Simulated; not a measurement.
**HgI: a listed cell, distorted in several ways**

How do energy, forces, pressure and gap of HgI change under further strains and shifts, swapped elements, other functionals? Each case is one self-consistent run.

Computed with an electronic-structure code (DFT PBEsol, scalar-relativistic, plane waves, PAW, unless a step's input says otherwise).

2 further runs of the same task are left out: 1 that didn't finish, 1 set aside as unsound or not needed.

## Step 1: The starting structure

The structure is tetragonal, space group I4/mmm (No. 139). The conventional cell has a = 4.920 Å, b = 4.920 Å, c = 11.610 Å, α = 90.00°, β = 90.00°, γ = 90.00°. Hg (site symmetry 4mm) is surrounded by 1 I at 2.68 Å and 1 Hg at 2.69 Å. Around I (site symmetry 4mm) lie 1 Hg at 2.68 Å.

As a file:

```cif
data_structure
_symmetry_space_group_name_H-M 'I4/mmm'
_symmetry_Int_Tables_number 139
_cell_length_a 4.9200
_cell_length_b 4.9200
_cell_length_c 11.6100
_cell_angle_alpha 90.000
_cell_angle_beta 90.000
_cell_angle_gamma 90.000
_cell_volume 281.04
loop_
_atom_site_label
_atom_site_type_symbol
_atom_site_symmetry_multiplicity
_atom_site_Wyckoff_symbol
_atom_site_fract_x
_atom_site_fract_y
_atom_site_fract_z
_atom_site_occupancy
Hg1 Hg 4 e 0.00000 0.00000 0.11600 1
I1 I 4 e 0.00000 0.00000 0.34700 1
```

The structure comes from the Crystallography Open Database.

## Step 2: Another functional, on a distorted cell: LDA

What differs from the listed cell: strain xx, yy, zz, yz, xz, xy = -4.0, -4.0, -4.0, +0.0, +0.0, +0.0 %.

The input, input.yaml:

```yaml
crystal:
  lattice:
    - [-2.3623134, 2.3623134, 5.57448345]
    - [2.3623134, -2.3623134, 5.57448345]
    - [2.3623134, 2.3623134, -5.57448345]
  atoms:
    - { symbol: Hg, position: [0.116, 0.116, 0.0] }
    - { symbol: Hg, position: [0.884, 0.884, 0.0] }
    - { symbol: I, position: [0.347, 0.347, 0.0] }
    - { symbol: I, position: [0.653, 0.653, 0.0] }
basis:
  ecutwfc: 420
kpoints:
  mp_grid: { grid: [8, 8, 8] }
hamiltonian:
  xc: lda
scf:
  occupations: { method: gaussian, width: 0.02 }
output:
  forces: true
  stress: true
  eigenvalues: true
  populations: true
```

Run with:

```console
dft run input.yaml --threads 1 --pin off --max-ram 1331MiB --backend cpu --events-out ev --progress --plain --runs-dir out
```

Output (excerpt; [...] marks lines left out):

```text
Warning: RAYON_NUM_THREADS=1 ignored (pool sized by the plan → 1); use --threads N
[...]
Pseudopotentials: kind: paw
Pseudopotential: Hg, paw, valence charge 20, recommended cutoff 420 eV (normal), Hg.paw
Pseudopotential: I, paw, valence charge 17, recommended cutoff 420 eV (normal), I.paw
Functional definition: SPW92
[...]
Crystal: 4 atoms, lattice volume = 124.434 Å³
Basis set: ecut = 420 eV, 2435 PW (Γ)
Bands: 45, of which v1, the nominal top of the filled ones, is band 37 counted from 1 (36 counted from 0)
Symmetry: 16 space group operations
Space group: I4/mmm (ITA 139), of the structure as read, at distance tolerance 5.0e-5 Å
k-points: 59 of 512
[...]
SCF iter   1: F=—  HF=-41757.258677 eV  |F-HF|=—  |Δ(HF+E_count)|=         —  Δρ=4.47e-3  dr2=1.38e-2  ethr=1.77e-3  ⟨swp⟩=8.8  Hψ=12251  notcnv=0  defer=3
[...]
SCF iter   7: F=-41757.255223 eV  HF=-41757.255223 eV  |F-HF|=6.26e-10  |Δ(HF+E_count)|=   5.02e-8  Δρ=2.32e-6  dr2=7.24e-9  ethr=1.35e-10  ⟨swp⟩=10.3  Hψ=11568  notcnv=0
[...]
SCF converged after 7 iterations
Free energy (F): -41757.255223 eV
[...]
E sigma→0 (E₀):  -41757.255223 eV
Fermi energy:    9.657047 eV
[...]
--- Forces (eV/Å), atoms counted from 1 ---
  atom   1  Hg    -0.00000000    -0.00000000    -1.19431250
  atom   2  Hg     0.00000000    -0.00000000     1.19431250
  atom   3  I      0.00000000     0.00000000     1.17241347
  atom   4  I     -0.00000000     0.00000000    -1.17241347
[...]
--- Stress (GPa, compression-positive) ---
        1.017574       0.000000       0.000000
        0.000000       1.017574       0.000000
        0.000000       0.000000       9.117158
  P = ⅓ Tr σ = 3.7174 GPa (37.174 kbar)
--- Band table (eV; the first three rows and the last of 59) ---
[...]
--- Löwdin populations: 4 sites ---
  site symbol       q [e]
     0     Hg     19.3224
     1     Hg     19.3224
     2      I     17.4515
     3      I     17.4515
  spilling = 0.006112 (of n_electrons = 74.000000)
```

Run time: 23 s. Hardware: 1 thread of an Arm CPU, shared host; peak memory 0.5 GiB.

By site:

```csv
atom,Löwdin electrons
Hg1,19.32
Hg2,19.32
I3,17.45
I4,17.45
```

The Löwdin counts miss 0.45 of the 74 electrons, which the atomic orbitals do not span, so they are no charges.

## Step 3: Variant: mp_grid.shift [0.5, 0.5, 0.5], lower_state_search standard

input.yaml: that of step 2 with these lines changed.

```diff
@@ -13,3 +13,3 @@
 kpoints:
-  mp_grid: { grid: [8, 8, 8] }
+  mp_grid: { grid: [8, 8, 8], shift: [0.5, 0.5, 0.5] }
 hamiltonian:
@@ -18,6 +18,6 @@
   occupations: { method: gaussian, width: 0.02 }
+  lower_state_search: standard
 output:
   forces: true
+  eigenvalues: true
   stress: true
-  eigenvalues: true
-  populations: true
```

Run with:

```console
dft run input.yaml --threads 1 --pin off --max-ram 1331MiB --backend cpu --events-out ev --progress --plain --runs-dir out
```

Output:

```text
Warning: RAYON_NUM_THREADS=1 ignored (pool sized by the plan → 1); use --threads N
Engine: dft, aarch64-unknown-linux-gnu
[... 4 set-up lines as earlier in the session ...]
  exchange = slater_x
  correlation = pw_c
Crystal: 4 atoms, lattice volume = 124.434 Å³
Basis set: ecut = 420 eV, 2435 PW (Γ)
Bands: 45, of which v1, the nominal top of the filled ones, is band 37 counted from 1 (36 counted from 0)
[... 2 set-up lines as earlier in the session ...]
k-points: 56 of 512
Non-local potential: Hg, projectors of the file, l = 0: 3, l = 1: 2, l = 2: 2, l = 3: 1
Non-local potential: I, projectors of the file, l = 0: 2, l = 1: 2, l = 2: 2, l = 3: 2
PAW form: soft (Blöchl's): semilocal exchange-correlation on the pseudo side does not see the compensation charge
PAW frozen core: Hg, regenerated for the run's functional, and the local potential with it (the file was generated under x = pbe(κ = 0.804, μ = 0.2195149727645171), c = pbe(β = 0.06672455060314922))
PAW frozen core: I, regenerated for the run's functional, and the local potential with it (the file was generated under x = pbe(κ = 0.804, μ = 0.2195149727645171), c = pbe(β = 0.06672455060314922))
PAW one-centre angular grid: Hg, 590 points (default); XC on 64 Gauss nodes
PAW one-centre angular grid: I, 590 points (default); XC on 64 Gauss nodes
Initial density: superposition of atomic densities (neutral atoms: chi_scale 0, normalization atom), corrected by the library's trained network
Initial wavefunctions: pseudopotential atomic-orbital guess
Functional: x = slater, c = lda
SCF iter   1: F=—  HF=-41757.258701 eV  |F-HF|=—  |Δ(HF+E_count)|=         —  Δρ=4.47e-3  dr2=1.38e-2  ethr=1.77e-3  ⟨swp⟩=8.6  Hψ=11625  notcnv=0  defer=2
preconditioner: auto → Resta (q_TF=auto, 2.502 Å⁻¹)  ε∞=4.4  [insulator: Δε(μ)=1.606 eV  Ē_g=11.078 eV  σ=0.020 eV  W_gap=1.00  n_scr=32 (ndim 8)  ℏωp=20.5 eV  f_vac=0.085  D(μ)=0.00/eV (n_scr^D=0)  ε∞_Penn≈4.4]
SCF iter   2: F=—  HF=-41757.256012 eV  |F-HF|=—  |Δ(HF+E_count)|=   2.69e-3  Δρ=2.30e-3  dr2=3.67e-3  ethr=1.87e-5  ⟨swp⟩=2.6  Hψ=4414  notcnv=0  defer=126
SCF iter   3: F=—  HF=-41757.255296 eV  |F-HF|=—  |Δ(HF+E_count)|=   7.17e-4  Δρ=5.07e-4  dr2=2.71e-4  ethr=4.96e-6  ⟨swp⟩=2.2  Hψ=3823  notcnv=0  defer=70
automatic band count: iteration 3 solves 44 bands in place of 45: the levels show a gap, and the empty bands left out lie too high to hold charge; the band table lists the bands solved (type scf.n_extra_bands for more)
SCF iter   4: F=—  HF=-41757.255276 eV  |F-HF|=—  |Δ(HF+E_count)|=   2.00e-5  Δρ=1.19e-4  dr2=2.16e-5  ethr=3.66e-7  ⟨swp⟩=2.4  Hψ=4044  notcnv=0  defer=70
SCF iter   5: F=—  HF=-41757.255245 eV  |F-HF|=—  |Δ(HF+E_count)|=   3.05e-5  Δρ=4.00e-5  dr2=2.39e-6  ethr=2.92e-8  ⟨swp⟩=2.2  Hψ=3036  notcnv=0  defer=70
SCF iter   6: F=—  HF=-41757.255246 eV  |F-HF|=—  |Δ(HF+E_count)|=   8.27e-7  Δρ=9.28e-6  dr2=1.39e-7  ethr=3.23e-9  ⟨swp⟩=2.6  Hψ=3804  notcnv=0  defer=70
SCF iter   7: F=-41757.255246 eV  HF=-41757.255246 eV  |F-HF|=5.82e-10  |Δ(HF+E_count)|=   5.05e-8  Δρ=2.30e-6  dr2=7.15e-9  ethr=1.35e-10  ⟨swp⟩=8.4  Hψ=10022  notcnv=0
SCF 1 converged in 7 iterations: F = -41757.255246 eV  dr2 = 7.15e-9
SCF converged after 7 iterations
Free energy (F): -41757.255246 eV
Harris-Foulkes:  -41757.255246 eV  (|F-HF|=5.82e-10)
Internal energy: -41757.255246 eV  (E = F + TS)
E sigma→0 (E₀):  -41757.255246 eV
Fermi energy:    9.603136 eV
--- Per-component energies (eV) ---
  E_band       = -1646.643420
  E_kinetic    = 1593.021938
  E_local      = -9924.049601  (includes V_loc(G=0)·N_el)
  E_nonlocal   = -11.041743
  E_hartree    = 4606.655831
  E_xc         = -694.468289
  E_vxc        = -783.807902  (∫ρ·V_xc dr)
  E_paw        = -28629.900017  (= ΣΔE_a)
  E_vpaw       = -1734.083608  (= ΣTr[D̂ρ^β])
  E_aug_tail   = 0.001831  (compensation charges beyond the density's cutoff)
  E_ewald      = -8700.189813
  E_core_change = 2.714616  (= ΣΔE_core)
  E_smearing   = -0.000000  (= −TS)
  E_closure    = 0.000000  (closes the sum)
  Σ components = -41757.255246   (vs F -41757.255246, Δ=0.00e0)
--- Forces (eV/Å), atoms counted from 1 ---
  atom   1  Hg     0.00000000    -0.00000000    -1.19426210
  atom   2  Hg     0.00000000     0.00000000     1.19426210
  atom   3  I      0.00000000     0.00000000     1.17253097
  atom   4  I      0.00000000     0.00000000    -1.17253097
  max |Σ_I F_I| component: 2.22e-16 eV/Å
--- Stress (GPa, compression-positive) ---
        1.017451       0.000000       0.000000
        0.000000       1.017451      -0.000000
        0.000000       0.000000       9.117278
  P = ⅓ Tr σ = 3.7174 GPa (37.174 kbar)
--- Band table (eV; the first three rows and the last of 56) ---
  k-point 0: bands = ["-105.4167", "-105.4098", "-53.9107", "-53.7682", "-53.6608", "-53.6608", "-53.6482", "-53.6482", "-35.6625", "-35.6561", "-35.6068", "-35.6067", "-35.6060", "-35.6059", "-35.4834", "-35.4823", "-35.4817", "-35.4815", "-4.2570", "-3.2221", "1.1303", "2.2272", "2.2634", "2.8568", "2.9318", "3.0000", "3.0012", "3.1269", "3.1942", "3.4317", "4.7968", "4.8709", "5.8564", "6.6843", "7.4376", "7.5490", "8.1832", "12.2301", "12.4910", "13.2542", "14.4685", "15.9411", "16.0993", "16.1789"]
  k-point 1: bands = ["-105.4167", "-105.4098", "-53.9107", "-53.7682", "-53.6608", "-53.6608", "-53.6482", "-53.6482", "-35.6625", "-35.6561", "-35.6072", "-35.6067", "-35.6060", "-35.6056", "-35.4832", "-35.4825", "-35.4816", "-35.4815", "-4.0774", "-3.3033", "1.1434", "2.1387", "2.2537", "2.8045", "2.9218", "2.9714", "2.9907", "3.1759", "3.2467", "3.4069", "4.3809", "4.8546", "6.0475", "6.3560", "7.1809", "7.9269", "8.4787", "12.2965", "12.6127", "13.0346", "14.1422", "15.3203", "15.4297", "16.9457"]
  k-point 2: bands = ["-105.4167", "-105.4098", "-53.9107", "-53.7682", "-53.6609", "-53.6608", "-53.6482", "-53.6482", "-35.6626", "-35.6560", "-35.6075", "-35.6067", "-35.6061", "-35.6053", "-35.4830", "-35.4827", "-35.4816", "-35.4815", "-3.9029", "-3.3987", "1.1434", "2.0824", "2.2452", "2.8942", "2.8950", "3.0105", "3.0302", "3.2109", "3.3026", "3.4276", "4.3314", "5.1990", "5.9260", "6.0493", "6.8969", "6.9169", "8.1848", "12.0700", "13.1237", "13.9353", "14.8960", "15.0076", "15.7461", "16.5772"]
  k-point 55: bands = ["-105.4167", "-105.4098", "-53.9106", "-53.7682", "-53.6608", "-53.6608", "-53.6482", "-53.6481", "-35.6628", "-35.6558", "-35.6076", "-35.6076", "-35.6052", "-35.6052", "-35.4833", "-35.4824", "-35.4819", "-35.4814", "-3.9011", "-3.6369", "1.0431", "2.1348", "2.1481", "2.8705", "2.8971", "2.9324", "3.0657", "3.1444", "3.3170", "3.3262", "4.0826", "6.0451", "6.2588", "6.2997", "7.7447", "8.0985", "8.2677", "11.8083", "13.2578", "13.6884", "15.0739", "15.1075", "15.1642", "15.4584"]
```

Run time: 17 s. Hardware: 1 thread of an Arm CPU, shared host; peak memory 0.5 GiB.

| run | ending | energy change | pressure (GPa) | gap (eV) | force (eV/Å) | cycles | time |
| --- | --- | --- | --- | --- | --- | --- | --- |
| step 2 | converged | 0 | 3.7 | 1.72 | 1.19 | 7 | 23 s |
| variant | converged | 0.0 meV/atom | 3.7 | 1.61 | 1.19 | 7 | 17 s |

Changing the k-point mesh and search for lower states moves the energy by 0.0 meV/atom, and the gap on the mesh goes from 1.72 to 1.61 eV. A gap read on a mesh depends on which points the mesh holds, and a coarse mesh shifts the density too.

## Step 4: A change within the space group

Against the listed cell: strain xx, yy, zz, yz, xz, xy = +2.0, +2.0, +0.5, +0.0, +0.0, +0.0 %; atoms moved by 0.10 Å root mean square, at most 0.12 Å.

The input, input.yaml:

```yaml
crystal:
  lattice:
    - [-2.5093968, 2.5093968, 5.8344894]
    - [2.5093968, -2.5093968, 5.8344894]
    - [2.5093968, 2.5093968, -5.8344894]
  atoms:
    - { symbol: Hg, position: [0.108920485, 0.108920485, 0.0] }
    - { symbol: Hg, position: [0.891079515, 0.891079515, 0.0] }
    - { symbol: I, position: [0.3569124728, 0.3569124728, 0.0] }
    - { symbol: I, position: [0.6430875272, 0.6430875272, 0.0] }
basis:
  ecutwfc: 420
kpoints:
  mp_grid: { grid: [8, 8, 8] }
hamiltonian:
  xc: pbesol
scf:
  occupations: { method: gaussian, width: 0.02 }
output:
  forces: true
  stress: true
  eigenvalues: true
```

Run with:

```console
dft run input.yaml --threads 1 --pin off --max-ram 1331MiB --backend cpu --events-out ev --progress --plain --runs-dir out
```

Output (excerpt; [...] marks lines left out):

```text
Warning: RAYON_NUM_THREADS=1 ignored (pool sized by the plan → 1); use --threads N
[...]
[... 3 set-up lines as earlier in the session ...]
Functional definition: PBEsol
[...]
Crystal: 4 atoms, lattice volume = 146.961 Å³
Basis set: ecut = 420 eV, 2903 PW (Γ), exchange–correlation on 96×96×96 points (8 copies of the dense FFT grid, shifted against one another)
Bands: 45, of which v1, the nominal top of the filled ones, is band 37 counted from 1 (36 counted from 0)
[... 1 set-up line as earlier in the session ...]
Space group: I4/mmm (ITA 139), of the structure as read, at distance tolerance 5.3e-5 Å
k-points: 59 of 512
[...]
SCF iter   1: F=—  HF=-42201.372176 eV  |F-HF|=—  |Δ(HF+E_count)|=         —  Δρ=2.30e-3  dr2=8.55e-3  ethr=1.77e-3  ⟨swp⟩=8.7  Hψ=12136  notcnv=0  defer=2
[...]
SCF iter   7: F=-42201.369894 eV  HF=-42201.369894 eV  |F-HF|=1.84e-8  |Δ(HF+E_count)|=   7.06e-7  Δρ=2.80e-6  dr2=1.68e-8  ethr=1.35e-10  ⟨swp⟩=9.8  Hψ=11046  notcnv=0
[...]
SCF converged after 7 iterations
Free energy (F): -42201.369894 eV
[...]
E sigma→0 (E₀):  -42201.369894 eV
Fermi energy:    6.988503 eV
[...]
--- Forces (eV/Å), atoms counted from 1 ---
  atom   1  Hg    -0.00000000    -0.00000000     1.34012175
  atom   2  Hg     0.00000000     0.00000000    -1.34012175
  atom   3  I      0.00000000     0.00000000    -0.82426975
  atom   4  I     -0.00000000     0.00000000     0.82426975
[...]
--- Stress (GPa, compression-positive) ---
       -1.356388      -0.000000       0.000000
       -0.000000      -1.356388       0.000000
        0.000000       0.000000      -1.187325
  P = ⅓ Tr σ = -1.3000 GPa (-13.000 kbar)
--- Band table (eV; the first three rows and the last of 59) ---
[...]
```

Wall time 22 s (1 thread of an Arm CPU, shared host); peak memory 0.58 GiB.

[end of part 1 of 2]
